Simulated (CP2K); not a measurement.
Runs of CP2K 2026.2 on Fe. The typed cell holds 2 atoms: a = 4.963 Å, b = 2.514 Å, c = 2.525 Å, α = 60.17°, β = 60.18°, γ = 58.97°. This isn't the form of Fe at room conditions, which is bcc.

```csv
spin,MAX_SCF,MIXING METHOD,NBUFFER,MULTIPLICITY of the start,ADDED_MOS,gap on the mesh (eV),pressure (GPa),moment (μB),largest force (eV/Å)
"collinear, ferromagnetic start",150,PULAY_MIXING,6,7,"[16, 22]",-,18.9,4.97,0.01
"collinear, antiferromagnetic start",150,PULAY_MIXING,6,1,"[16, 16]",none,2.1,0.00,-
off,100,BROYDEN_MIXING,8,-,[16],none,-16.0,-,-
"collinear, zero start",150,PULAY_MIXING,6,1,"[16, 16]",none,-16.0,0.00,-
"collinear, ferromagnetic start",150,PULAY_MIXING,6,11,"[16, 26]",none,18.9,4.97,-
"collinear, ferrimagnetic start",150,PULAY_MIXING,6,3,"[16, 18]",-,(a),1.00,0.01
```

Alike in all rows: task single point; level PBE; potentials or basis POTENTIAL_UZH Fe GTH-PBE-q16; DZVP-MOLOPT-PBE-GTH basis; cell as given; k mesh 5 × 10 × 10; smearing fermi-dirac 0.05 eV.

**Question.** Fill in the values left out.

**Answer.** (a) -1.5.

Caveats: the basis of atomic orbitals isn't converged, which shifts pressures, moduli and gaps.

A gap of «none» marks a metal or a gap under the smearing width.

Cost: 6 timed runs behind this (PBE single point; inputs of 2 atoms) took 93 s to 14 min of wall time each (median 4.8 min), on one thread of Intel Xeon Platinum 8488C (Sapphire Rapids). Launch command: `OMP_NUM_THREADS=1 cp2k.psmp -i fe_scf.inp -o fe_scf.out`. The hosts were shared with other jobs, which can slow a run.
